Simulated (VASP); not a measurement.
HgPd (Potarite):

```xyz
2
Lattice="3.0260 0.0000 0.0000 0.0000 3.0260 0.0000 0.0000 0.0000 3.7020" Properties=species:S:1:pos:R:3 pbc="T T T"
Hg    0.0000    0.0000    0.0000
Pd    1.5130    1.5130    1.8510
```

| Item | Value |
| --- | --- |
| Program | VASP 6.6.1 |
| Task | relaxation of cell and atoms |
| Functional | PBE |
| Potentials or basis | VASP PAW PBE potentials, release 64 (Hg, Pd) |
| Cutoff | 600 eV |
| k mesh | 6 × 6 × 6 |
| Occupations | gaussian, width 0.1 eV |
| Spin | no spin polarisation |

At the start: pressure 9.5 GPa; volume 16.95 Å³/atom.

Where does the relaxation end?

Over 6 steps the energy falls by 34.0 meV/atom and the volume is 18.15 Å³/atom (+7.1 %); space group P4/mmm (No. 123, to 0.05 Å).

Step by step:
| step | energy change (eV) | largest force (eV/Å) | pressure (GPa) | volume (Å³) |
| --- | --- | --- | --- | --- |
| 1 | 0.0000 | 0.0000 | 9.52 | 33.90 |
| 2 | -0.0033 | 0.0000 | -6.78 | 39.08 |
| 3 | -0.0671 | 0.0000 | -0.06 | 36.35 |
| 4 | -0.0671 | 0.0000 | 0.04 | 36.30 |
| 5 | -0.0675 | 0.0000 | 0.04 | 36.30 |
| 6 | -0.0681 | 0.0000 | 0.02 | 36.30 |

Final structure:
```
Hg Pd
1.0
     3.07812    0.00000    0.00000
     0.00000    3.07812    0.00000
     0.00000    0.00000    3.83087
Hg Pd
1 1
Direct
  0.00000 0.00000 0.00000
  0.50000 0.50000 0.50000
```

Run time: the PBE cell relaxation behind this (2 atoms in its input) took 27 s on one MPI rank of Intel Xeon 6975P-C (Granite Rapids). The command was `mpirun -np 1 vasp_std > vasp.out`. The host was shared with other jobs, which can slow a run.
